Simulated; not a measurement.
Crystal: TiRh.

```xyz
2
Lattice="2.9880 0.0000 0.0000 0.0000 2.9880 0.0000 0.0000 0.0000 3.3500" Properties=species:S:1:pos:R:3 pbc="T T T"
Rh   -0.0199    0.0004    0.0289
Ti    1.4587    1.4967    1.7051
```

The cell isn't the ideal one: atoms moved at random, drawn with an rms of 0.05 Å.

Below is the output of the program for this cell. Logs are shortened: lines on timing, memory, paths and dates and some standing lists are left out, and cuts for length are marked.

```text
Warning: RAYON_NUM_THREADS=1 ignored (pool sized by the plan → 1); use --threads N
Rh: projections on atomic orbitals take those of the free atom 1s2 2s2 2p6 3s2 3p6 3d10 4s2 4p6 4d8 5s1, of charge +0.00 (hamiltonian.pseudopotentials.projection_atoms)
Ti: projections on atomic orbitals take those of the free atom 1s2 2s2 2p6 3s2 3p6 3d2 4s2, of charge +0.00 (hamiltonian.pseudopotentials.projection_atoms)
LAPW: plane waves up to 8.347 Å⁻¹, error target 1.0e-3 eV per atom; small_component_spin mean_spin; Ti in spheres of 1.316 Å, 12 of its electrons in bands, Dirac shells []; Rh in spheres of 1.370 Å, 27 of its electrons in bands, Dirac shells [] (how accurate: hamiltonian.pseudopotentials.lapw.basis_error, Limitations)
Engine: dft, aarch64-unknown-linux-gnu
Pseudopotentials: kind: all_electron
Pseudopotential: Rh, LAPW, valence charge 27, lapw/all_electron/scalar/gaussian/Rh, Koelling and Harmon's equation, gaussian nucleus
Pseudopotential: Ti, LAPW, valence charge 12, lapw/all_electron/scalar/gaussian/Ti, Koelling and Harmon's equation, gaussian nucleus
Functional definition: PBEsol
  exchange = pbesol_x
  correlation = pbesol_c
Crystal: 2 atoms, lattice volume = 29.909 Å³
Basis set: ecut = 265.434932504105 eV, 277 PW (Γ), exchange–correlation at level 2
Bands: 24, of which v1, the nominal top of the filled ones, is band 20 counted from 1 (19 counted from 0)
Symmetry: 1 space group operations
Space group: P1 (ITA 1), of the structure as read, at distance tolerance 3.1e-5 Å
k-points: 325 of 648 (time reversal used)
Non-local potential: Rh, projectors of the file, none
Non-local potential: Ti, projectors of the file, none
Initial density: superposition of atomic densities (chi_scale 0.1, normalization cell, long waves kept (reshape's long-wave potential 0.00 eV rms))
Initial wavefunctions: plane waves of lowest kinetic energy (no species holds an atomic orbital)
Functional: x = pbesol(κ = 0.804, μ = 0.12345679012345678), c = pbesol(β = 0.046)
iter 1 solved again at ethr=2.79e-3 eV; its pass at ethr=1.00e-1 eV (dr2=1.09e0 eV) is discarded
SCF iter   1: F=—  HF=-153333.353313 eV  |F-HF|=—  |Δ(HF+E_count)|=         —  Δρ=5.56e-2  dr2=1.09e0  ethr=2.79e-3  ⟨swp⟩=2.0  Hψ=52652  notcnv=0
[... 13 lines left out ...]
SCF iter  12: F=-153332.221146 eV  HF=-153332.221146 eV  |F-HF|=2.04e-8  |Δ(HF+E_count)|=   2.42e-8  Δρ=4.83e-6  dr2=1.36e-8  ethr=3.73e-10  ⟨swp⟩=2.0  Hψ=23490  notcnv=0
SCF 1 converged in 12 iterations: F = -153332.221146 eV  dr2 = 1.36e-8
SCF converged after 12 iterations
Free energy (F): -153332.221146 eV
Harris-Foulkes:  -153332.221146 eV  (|F-HF|=2.04e-8)
Internal energy: -153332.200425 eV  (E = F + TS)
E sigma→0 (E₀):  -153332.210786 eV
Entropy (-TS):   -0.020721 eV (-10.360 meV/atom)
Fermi energy:    19.555133 eV
--- Per-component energies (eV) ---
  E_band       = -3000.946611
  E_kinetic    = 158968.516381
  E_xc         = -4837.257133
  E_electrostatic = -307463.459674  (all electrons and nuclei)
  E_smearing   = -0.020721  (= −TS)
  E_closure    = 0.000000  (closes the sum)
  E_atoms      = -153315.383063  (free atoms, spherical and without spin; not in F)
  Σ components = -153332.221146   (vs F -153332.221146, Δ=0.00e0)
  Basis errors (estimates in eV, not in F): energy 2.0e-4 per atom: plane waves 1.6e-4 (8.5e-5 summed), levels above the bands 1.4e-22, relativity 1.4e-8, radial functions 3.2e-5, core shells 4.0e-7; eigenvalues (radial functions only) 2.0e-6; not estimated: angular momenta, meshes, grids; target (lapw.basis_error) 1.0e-3; muffin-tin radii Ti 1.316 Å, Rh 1.370 Å
--- Forces (eV/Å), atoms counted from 1 ---
  atom   1  Rh    -0.05580130     0.00839550     0.00457248
  atom   2  Ti     0.05580031    -0.00839536    -0.00457222
  max |Σ_I F_I| component: 9.96e-7 eV/Å
--- Stress (GPa, compression-positive) ---
       -7.709705      -0.000591      -0.000546
       -0.000591      -7.694551       0.000084
       -0.000546       0.000084      -4.738009
  P = ⅓ Tr σ = -6.7141 GPa (-67.141 kbar)
--- Band table (eV; the first three rows and the last of 325) ---
  k-point 0: bands = ["-277.4588", "-277.4567", "-277.4415", "-277.4415", "-277.4196", "-59.2101", "-37.6450", "-27.0931", "-27.0755", "-27.0753", "-13.9426", "-13.8462", "-13.8461", "12.1083", "14.3726", "14.4865", "17.1361", "17.1372", "17.8080", "19.8852", "20.7922", "22.0953", "22.2046", "22.2061"]
  k-point 1: bands = ["-277.4588", "-277.4567", "-277.4415", "-277.4415", "-277.4196", "-59.2098", "-37.6445", "-27.0970", "-27.0748", "-27.0747", "-13.9596", "-13.8466", "-13.8466", "12.3673", "14.5251", "14.5907", "17.1530", "17.1542", "17.8604", "19.6818", "20.7483", "21.8717", "21.8723", "22.0091"]
  k-point 2: bands = ["-277.4588", "-277.4567", "-277.4415", "-277.4415", "-277.4196", "-59.2091", "-37.6434", "-27.1062", "-27.0733", "-27.0731", "-14.0004", "-13.8476", "-13.8476", "13.0858", "14.8759", "14.9240", "17.2051", "17.2058", "17.9955", "19.1656", "20.5103", "21.1785", "21.1794", "21.7929"]
  k-point 324: bands = ["-277.4588", "-277.4567", "-277.4415", "-277.4415", "-277.4196", "-59.1992", "-37.6136", "-27.1988", "-27.0822", "-27.0782", "-14.1253", "-13.9388", "-13.8602", "15.0542", "15.6232", "15.8667", "16.4682", "17.1421", "17.5814", "19.3516", "19.7885", "20.3343", "21.2560", "21.6161"]
--- Löwdin populations: 2 sites ---
  site symbol       q [e]
     0     Rh     45.1426
     1     Ti     21.6363
  spilling = 0.003300 (of n_electrons = 67.000000)
```

**Question.** Write the input and the command behind it.

**Answer.** Single point with PBEsol, no spin polarisation. The files as run (others can give the same):

input.yaml
```yaml
crystal:
  lattice:
    - [2.988, 0.0, 0.0]
    - [0.0, 2.988, 0.0]
    - [0.0, 0.0, 3.35]
  atoms:
    - { symbol: Rh, position: [-0.006673, 0.000128, 0.008628] }
    - { symbol: Ti, position: [0.488191, 0.5009, 0.508975] }
kpoints:
  mp_grid: { grid: [9, 9, 8] }
scf:
  occupations: { method: fermi_dirac, width: 0.05 }
hamiltonian:
  xc: pbesol
  pseudopotentials: { kind: all_electron, lapw: { basis_error: 0.001 } }
output:
  forces: true
  stress: true
  eigenvalues: true
  populations: true
```

Potentials or basis: all-electron LAPW, scalar-relativistic.
Launch:
```sh
$ dft run input.yaml --threads 1 --pin off --max-ram 3072MiB --backend cpu --events-out ev --progress --plain --runs-dir out
```

The PBEsol single point behind this (2 atoms in its input) took 2.3 min on one thread of Arm Neoverse V2, with a peak memory of 0.78 GiB. The host was shared, so the time is rough. The program was a development build.
